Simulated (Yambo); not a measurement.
# AlAs (F-43m) in Yambo: notebook

One crystal, AlAs, is run at these levels: PBEsol; tasks: optical spectrum.

All numbers are computed with Yambo 5.3.0; they aren't measurements. Logs are shortened: lines on timing, memory, paths and dates and some standing lists are left out, and cuts for length are marked.

### Step 1. The crystal as given

The structure is cubic, space group F-43m (No. 216). The conventional cell has a = 5.661 Å, b = 5.661 Å, c = 5.661 Å, α = 90.00°, β = 90.00°, γ = 90.00°. As (site symmetry -43m) has 4 Al at 2.45 Å as nearest neighbours. Around Al (site symmetry -43m) lie 4 As at 2.45 Å.

### Step 2. Optical spectrum, PBEsol

optics2.in reads:

```
optics
chi
tddft
Chimod= "ALDA"
% BndsRnXd
 1 | 34 |
%
NGsBlkXd= 4 Ry
% LongDrXd
 1 | 1 | 0 |
%
% QpntsRXd
 1 | 1 |
%
% EnRngeXd
 0 | 15 | eV
%
% DmRngeXd
 0.1 | 0.1 | eV
%
ETStpsXd= 150
FxcGRLc= 4 Ry
VXCRLvcs= 4 Ry
```

scf.in reads:

```
&CONTROL
  calculation = 'scf'
  prefix = 'pwscf'
  outdir = './tmp'
  pseudo_dir = './pseudo'
/
&SYSTEM
  ibrav = 0
  nat = 2
  ntyp = 2
  ecutwfc = 84
  nbnd = 15
  occupations = 'smearing'
  smearing = 'fd'
  degauss = 0.00367493
  force_symmorphic = .true.
/
&ELECTRONS
  conv_thr = 4d-10
  electron_maxstep = 120
  mixing_beta = 0.5
/
ATOMIC_SPECIES
As    74.9216 As.upf
Al    26.9815 Al.upf
CELL_PARAMETERS angstrom
   0.0000000000    2.8304000000    2.8304000000
   2.8304000000    0.0000000000    2.8304000000
   2.8304000000    2.8304000000    0.0000000000
ATOMIC_POSITIONS angstrom
As     4.2456000000    4.2456000000    4.2456000000
Al     0.0000000000    0.0000000000    0.0000000000
K_POINTS automatic
16 16 16 0 0 0
```

nscf.in reads:

```
&CONTROL
  calculation = 'nscf'
  prefix = 'pwscf'
  outdir = './tmp'
  pseudo_dir = './pseudo'
/
&SYSTEM
  ibrav = 0
  nat = 2
  ntyp = 2
  ecutwfc = 84
  nbnd = 34
  occupations = 'fixed'
  force_symmorphic = .true.
/
&ELECTRONS
  conv_thr = 1d-08
  diago_full_acc = .true.
  diago_thr_init = 1d-06
/
ATOMIC_SPECIES
As    74.9216 As.upf
Al    26.9815 Al.upf
CELL_PARAMETERS angstrom
   0.0000000000    2.8304000000    2.8304000000
   2.8304000000    0.0000000000    2.8304000000
   2.8304000000    2.8304000000    0.0000000000
ATOMIC_POSITIONS angstrom
As     4.2456000000    4.2456000000    4.2456000000
Al     0.0000000000    0.0000000000    0.0000000000
K_POINTS automatic
16 16 16 0 0 0
```

Potentials or basis: PseudoDojo 0.4.1 SR PBEsol standard.

Command:

```
$ OMP_NUM_THREADS=1 pw.x -in scf.in > scf.out
$ OMP_NUM_THREADS=1 pw.x -in nscf.in > nscf.out
$ cd tmp/pwscf.save; p2y; mv SAVE ../..; cd ../..
$ OMP_NUM_THREADS=1 yambo
$ OMP_NUM_THREADS=1 yambo -F optics2.in -J optics2 -C optics2_out
```

Yambo's report:

```text
[... sections 02.01 to 02.04 as in the set-up run ...]

  [02.05] Energies & Occupations
  ==============================

  [X] === General ===
  [X] Electronic Temperature                        :  0.000000  0.000000 [eV K]
  [X] Bosonic    Temperature                        :  0.000000  0.000000 [eV K]
  [X] Finite Temperature mode                       : no
  [X] El. density                                   :  0.39692E+24 [cm-3]
  [X] Fermi Level                                   :  6.403341 [eV]

  [X] === Gaps and Widths ===
  [X] Conduction Band Min                           :  1.326547 [eV]
  [X] Valence Band Max                              :  0.000000 [eV]
  [X] Filled Bands                                  :   9
  [X] Empty Bands                                   :   10   34
  [X] Direct Gap                                    :  1.951221 [eV]
  [X] Direct Gap localized at k                     :  1
  [X] Indirect Gap                                  :  1.326547 [eV]
  [X] Indirect Gap between kpts                     :    1   73
  [X] Last valence band width                       :  2.854913 [eV]
  [X] 1st conduction band width                     :  2.912655 [eV]

 [03] Transferred momenta grid and indexing
 ==========================================

 IBZ Q-points                                      :  145
 BZ  Q-points                                      :   4096

 K/Q-points units:
 rlu = crystal or reduced units; cc = cartesian coordinates; iku = interal k-units

 Q [  1]        [rlu]:  0.000000  0.000000  0.000000
 Q [  2]        [rlu]:  0.20264E-17  0.20264E-17  0.62500E-01
 Q [  3]        [rlu]:  0.40528E-17  0.40528E-17  0.12500
 Q [  4]        [rlu]: -0.18580E-16 -0.18580E-16  0.18750
 Q [  5]        [rlu]:  0.81056E-17  0.81056E-17  0.25000
 Q [  6]        [rlu]: -0.18656E-16  0.36856E-16  0.31250
[... 42 lines left out ...]
 Q [ 49]        [rlu]: -0.97223E-17  0.25000      0.25000
 Q [ 50]        [rlu]: -0.94140E-17  0.25000      0.31250

 Remaining 95 points informations can be written running with -fatlog

 [04] Dipoles
 ============

  [04.01] Setup: observables and procedures
  =========================================

  [WF-Oscillators/G space/Transverse up loader] Normalization (few states)  min/max  :  0.12335E-16   1.0000

  [WR./optics2//ndb.dipoles]------------------------------------------------------
   Brillouin Zone Q/K grids (IBZ/BZ)                :    145   4096    145   4096
   RL vectors                                       :   5029 [WF]
   Fragmentation                                    : yes
   Electronic Temperature                           :  0.000000 [K]
   Bosonic    Temperature                           :  0.000000 [K]
   DIP band range                                   :    1   34
   DIP band range limits                            :   9  10
   DIP e/h energy range                             : -1.000000 -1.000000 [eV]
   RL vectors in the sum                            :   5029
   [r,Vnl] included                                 : yes
   Bands ordered                                    : yes
   Direct v evaluation                              : no
   Approach used                                    : G-space v
   Dipoles computed                                 : R V P [G-space]
   Wavefunctions                                    : Perdew, Burke & Ernzerhof SOL(X)+Perdew, Burke & Ernzerhof SOL(C)

  [WARNING] [r,Vnl^pseudo] included in position and velocity dipoles.

  [WARNING] In case H contains other non local terms, these are neglected

 [05] Optics
 ===========

 [xc] Functional : Perdew, Burke & Ernzerhof SOL(X)+Perdew, Burke & Ernzerhof SOL(C)
 [xc] LIBXC used to calculate xc functional
  PP Number of Atomic Species                      :  2
  NLCC RL compoments                               :   31879
 [X-CG] R(p) Tot o/o(of R):    24702   921600      100
```

Run time: 5.5 min. Hardware: 1 thread of Arm Neoverse V2, shared host; peak memory 1.4 GiB.

Results:

| Quantity | Value |
| --- | --- |
| Band gap on the k mesh, mean-field level | 1.33 eV, indirect (least direct gap 1.95 eV) |
| Absorption peak | 4.43 eV |
| Electronic dielectric constant along the field | 9.50 |
| Electronic dielectric constant along the field, independent particles | 10.11 |

Dielectric function (along the field direction of the input):
| energy (eV) | real part | imaginary part |
| --- | --- | --- |
| 0.30 | 9.54 | 0.20 |
| 0.81 | 9.83 | 0.22 |
| 1.31 | 10.48 | 0.29 |
| 1.81 | 11.78 | 0.54 |
| 2.32 | 14.02 | 1.73 |
| 2.82 | 17.96 | 4.47 |
| 3.32 | 15.40 | 9.92 |
| 3.83 | 12.99 | 20.11 |
| 4.33 | 3.38 | 26.07 |
| 4.83 | -4.53 | 10.10 |
| 5.34 | -1.66 | 11.24 |
| 5.84 | -5.03 | 8.72 |
| 6.34 | -4.49 | 5.16 |
| 6.85 | -3.83 | 4.32 |
| 7.35 | -3.79 | 3.22 |
| 7.85 | -2.64 | 3.01 |
| 8.36 | -2.59 | 2.75 |
| 8.86 | -2.12 | 1.66 |
| 9.36 | -2.06 | 1.90 |
| 9.87 | -1.77 | 1.34 |
| 10.37 | -1.61 | 1.01 |
| 10.87 | -1.35 | 0.94 |
| 11.38 | -1.07 | 0.68 |
| 11.88 | -0.82 | 0.56 |
| 12.38 | -0.68 | 0.43 |
| 12.89 | -0.52 | 0.42 |
| 13.39 | -0.35 | 0.32 |
| 13.89 | -0.22 | 0.33 |
| 14.40 | -0.15 | 0.32 |
| 15.00 | -0.05 | 0.27 |

Caveat: the LDA kernel is used on GGA states, which is inconsistent by a few percent; these spectra lack excitons. A k mesh can miss the band edges.

### Step 3. Optical spectrum, PBEsol

optics3.in reads:

```
optics
chi
Chimod= "IP"
% BndsRnXd
 1 | 34 |
%
% LongDrXd
 1 | 0 | 0 |
%
% QpntsRXd
 1 | 1 |
%
% EnRngeXd
 0 | 30 | eV
%
% DmRngeXd
 0.1 | 0.1 | eV
%
ETStpsXd= 300
```

scf.in is that of step 2.

nscf.in is that of step 2.

Potentials or basis: PseudoDojo 0.4.1 SR PBEsol standard.

Command:

```
$ OMP_NUM_THREADS=1 pw.x -in scf.in > scf.out
$ OMP_NUM_THREADS=1 pw.x -in nscf.in > nscf.out
$ cd tmp/pwscf.save; p2y; mv SAVE ../..; cd ../..
$ OMP_NUM_THREADS=1 yambo
$ OMP_NUM_THREADS=1 yambo -F optics3.in -J optics3 -C optics3_out
```

Yambo's report:

```text
[... sections 02.01 to 02.04 as in the set-up run ...]

  [02.05] Energies & Occupations
  ==============================

  [X] === General ===
  [X] Electronic Temperature                        :  0.000000  0.000000 [eV K]
  [X] Bosonic    Temperature                        :  0.000000  0.000000 [eV K]
  [X] Finite Temperature mode                       : no
  [X] El. density                                   :  0.39692E+24 [cm-3]
  [X] Fermi Level                                   :  6.403341 [eV]

  [X] === Gaps and Widths ===
  [X] Conduction Band Min                           :  1.326547 [eV]
  [X] Valence Band Max                              :  0.000000 [eV]
  [X] Filled Bands                                  :   9
  [X] Empty Bands                                   :   10   34
  [X] Direct Gap                                    :  1.951221 [eV]
  [X] Direct Gap localized at k                     :  1
  [X] Indirect Gap                                  :  1.326547 [eV]
  [X] Indirect Gap between kpts                     :    1   73
  [X] Last valence band width                       :  2.854913 [eV]
  [X] 1st conduction band width                     :  2.912655 [eV]

 [03] Transferred momenta grid and indexing
 ==========================================

 IBZ Q-points                                      :  145
 BZ  Q-points                                      :   4096

 K/Q-points units:
 rlu = crystal or reduced units; cc = cartesian coordinates; iku = interal k-units

 Q [  1]        [rlu]:  0.000000  0.000000  0.000000
 Q [  2]        [rlu]:  0.20264E-17  0.20264E-17  0.62500E-01
 Q [  3]        [rlu]:  0.40528E-17  0.40528E-17  0.12500
 Q [  4]        [rlu]: -0.18580E-16 -0.18580E-16  0.18750
 Q [  5]        [rlu]:  0.81056E-17  0.81056E-17  0.25000
 Q [  6]        [rlu]: -0.18656E-16  0.36856E-16  0.31250
[... 42 lines left out ...]
 Q [ 49]        [rlu]: -0.97223E-17  0.25000      0.25000
 Q [ 50]        [rlu]: -0.94140E-17  0.25000      0.31250

 Remaining 95 points informations can be written running with -fatlog

 [04] Dipoles
 ============

  [04.01] Setup: observables and procedures
  =========================================

  [WF-Oscillators/G space/Transverse up loader] Normalization (few states)  min/max  :  0.12335E-16   1.0000

  [WR./optics3//ndb.dipoles]------------------------------------------------------
   Brillouin Zone Q/K grids (IBZ/BZ)                :    145   4096    145   4096
   RL vectors                                       :   5029 [WF]
   Fragmentation                                    : yes
   Electronic Temperature                           :  0.000000 [K]
   Bosonic    Temperature                           :  0.000000 [K]
   DIP band range                                   :    1   34
   DIP band range limits                            :   9  10
   DIP e/h energy range                             : -1.000000 -1.000000 [eV]
   RL vectors in the sum                            :   5029
   [r,Vnl] included                                 : yes
   Bands ordered                                    : yes
   Direct v evaluation                              : no
   Approach used                                    : G-space v
   Dipoles computed                                 : R V P [G-space]
   Wavefunctions                                    : Perdew, Burke & Ernzerhof SOL(X)+Perdew, Burke & Ernzerhof SOL(C)

  [WARNING] [r,Vnl^pseudo] included in position and velocity dipoles.

  [WARNING] In case H contains other non local terms, these are neglected

 [05] Optics
 ===========

 [X-CG] R(p) Tot o/o(of R):    24702   921600      100
```

It took 4.8 min on 1 thread of Arm Neoverse V2, shared host; peak memory 0.38 GiB.

What came out:

```
Band gap on the k mesh, mean-field level       : 1.33 eV, indirect (least direct gap 1.95 eV)
Absorption peak                                : 4.21 eV
Electronic dielectric constant along the field : 10.11
```

Dielectric function (along the field direction of the input):
```csv
energy (eV),real part,imaginary part
0.30,10.16,0.22
0.80,10.47,0.24
1.30,11.14,0.31
1.81,12.49,0.55
2.31,14.85,1.67
2.81,18.97,4.37
3.31,16.78,10.13
3.81,15.98,22.07
4.31,2.87,28.53
4.82,-4.73,11.33
5.32,-2.14,13.42
5.82,-6.23,9.65
6.32,-5.29,5.55
6.82,-4.69,4.71
7.32,-4.48,3.27
7.83,-3.24,3.18
8.33,-3.18,2.63
8.83,-2.45,1.62
9.33,-2.40,1.75
9.83,-2.03,1.25
10.33,-1.76,0.88
10.84,-1.45,0.82
11.34,-1.15,0.60
11.84,-0.90,0.49
12.34,-0.74,0.40
12.84,-0.58,0.41
13.34,-0.43,0.31
13.85,-0.30,0.34
14.35,-0.23,0.32
14.85,-0.15,0.31
15.35,-0.10,0.29
15.85,-0.02,0.22
16.35,0.05,0.21
16.86,0.12,0.18
17.36,0.17,0.15
17.86,0.25,0.18
18.36,0.21,0.15
18.86,0.29,0.13
19.36,0.32,0.12
19.97,0.37,0.12
```

Energy-loss function:
```tsv
energy (eV)	loss
0.0	0.002
1.3	0.002
2.6	0.008
3.9	0.032
5.2	0.080
6.5	0.106
7.8	0.154
9.1	0.215
10.4	0.253
11.7	0.406
13.0	0.857
14.3	2.053
15.7	3.855
17.0	3.595
18.3	2.599
19.6	0.916
20.9	0.522
22.2	0.294
23.5	0.241
24.8	0.193
26.1	0.104
27.4	0.080
28.7	0.050
30.0	0.036
```

Caveat: independent-particle spectra lack excitons. A k mesh can miss the band edges.

### Step 4. Optical spectrum, PBEsol

optics4.in reads:

```
optics
chi
Chimod= "HARTREE"
% BndsRnXd
 1 | 34 |
%
NGsBlkXd= 2 Ry
% LongDrXd
 0 | 1 | 0 |
%
% QpntsRXd
 1 | 1 |
%
% EnRngeXd
 0 | 10 | eV
%
% DmRngeXd
 0.1 | 0.1 | eV
%
ETStpsXd= 300
```

scf.in is that of step 3.

nscf.in is that of step 3.

Potentials or basis: PseudoDojo 0.4.1 SR PBEsol standard.

Command:

```
$ OMP_NUM_THREADS=1 pw.x -in scf.in > scf.out
$ OMP_NUM_THREADS=1 pw.x -in nscf.in > nscf.out
$ cd tmp/pwscf.save; p2y; mv SAVE ../..; cd ../..
$ OMP_NUM_THREADS=1 yambo
$ OMP_NUM_THREADS=1 yambo -F optics4.in -J optics4 -C optics4_out
```

Yambo's report:

```text
[... sections 02.01 to 02.04 as in the set-up run ...]

  [02.05] Energies & Occupations
  ==============================

  [X] === General ===
  [X] Electronic Temperature                        :  0.000000  0.000000 [eV K]
  [X] Bosonic    Temperature                        :  0.000000  0.000000 [eV K]
  [X] Finite Temperature mode                       : no
  [X] El. density                                   :  0.39692E+24 [cm-3]
  [X] Fermi Level                                   :  6.403341 [eV]

  [X] === Gaps and Widths ===
  [X] Conduction Band Min                           :  1.326547 [eV]
  [X] Valence Band Max                              :  0.000000 [eV]
  [X] Filled Bands                                  :   9
  [X] Empty Bands                                   :   10   34
  [X] Direct Gap                                    :  1.951221 [eV]
  [X] Direct Gap localized at k                     :  1
  [X] Indirect Gap                                  :  1.326547 [eV]
  [X] Indirect Gap between kpts                     :    1   73
  [X] Last valence band width                       :  2.854913 [eV]
  [X] 1st conduction band width                     :  2.912655 [eV]

 [03] Transferred momenta grid and indexing
 ==========================================

 IBZ Q-points                                      :  145
 BZ  Q-points                                      :   4096

 K/Q-points units:
 rlu = crystal or reduced units; cc = cartesian coordinates; iku = interal k-units

 Q [  1]        [rlu]:  0.000000  0.000000  0.000000
 Q [  2]        [rlu]:  0.20264E-17  0.20264E-17  0.62500E-01
 Q [  3]        [rlu]:  0.40528E-17  0.40528E-17  0.12500
 Q [  4]        [rlu]: -0.18580E-16 -0.18580E-16  0.18750
 Q [  5]        [rlu]:  0.81056E-17  0.81056E-17  0.25000
 Q [  6]        [rlu]: -0.18656E-16  0.36856E-16  0.31250
[... 42 lines left out ...]
 Q [ 49]        [rlu]: -0.97223E-17  0.25000      0.25000
 Q [ 50]        [rlu]: -0.94140E-17  0.25000      0.31250

 Remaining 95 points informations can be written running with -fatlog

 [04] Dipoles
 ============

  [04.01] Setup: observables and procedures
  =========================================

  [WF-Oscillators/G space/Transverse up loader] Normalization (few states)  min/max  :  0.12335E-16   1.0000

  [WR./optics4//ndb.dipoles]------------------------------------------------------
   Brillouin Zone Q/K grids (IBZ/BZ)                :    145   4096    145   4096
   RL vectors                                       :   5029 [WF]
   Fragmentation                                    : yes
   Electronic Temperature                           :  0.000000 [K]
   Bosonic    Temperature                           :  0.000000 [K]
   DIP band range                                   :    1   34
   DIP band range limits                            :   9  10
   DIP e/h energy range                             : -1.000000 -1.000000 [eV]
   RL vectors in the sum                            :   5029
   [r,Vnl] included                                 : yes
   Bands ordered                                    : yes
   Direct v evaluation                              : no
   Approach used                                    : G-space v
   Dipoles computed                                 : R V P [G-space]
   Wavefunctions                                    : Perdew, Burke & Ernzerhof SOL(X)+Perdew, Burke & Ernzerhof SOL(C)

  [WARNING] [r,Vnl^pseudo] included in position and velocity dipoles.

  [WARNING] In case H contains other non local terms, these are neglected

 [05] Optics
 ===========

 [X-CG] R(p) Tot o/o(of R):    24702   921600      100
```

Run time: 5.2 min. Hardware: 1 thread of Arm Neoverse V2, shared host; peak memory 1.4 GiB.

What came out:

```yaml
Band_gap_on_the_k_mesh_mean-field_level: 1.33 eV, indirect (least direct gap 1.95 eV)
Absorption_peak: 4.41 eV
Electronic_dielectric_constant_along_the_field: 9.06
Electronic_dielectric_constant_along_the_field_independent_particles: 10.11
```

Dielectric function (along the field direction of the input):
```csv
energy (eV),real part,imaginary part
0.27,9.09,0.18
0.77,9.34,0.20
1.27,9.91,0.26
1.77,11.04,0.45
2.31,13.23,1.56
2.81,16.71,3.94
3.31,14.19,9.07
3.85,12.15,17.59
4.35,4.75,24.76
4.85,-3.79,9.82
5.38,-1.52,11.33
5.89,-4.54,8.71
6.39,-3.99,5.09
6.92,-3.19,4.14
7.42,-3.27,3.12
7.93,-2.43,3.00
8.46,-2.55,2.68
8.96,-1.74,1.71
9.46,-2.02,1.79
10.00,-1.56,1.36
```

Caveat: these spectra lack excitons. A k mesh can miss the band edges.

[end of part 1 of 2]
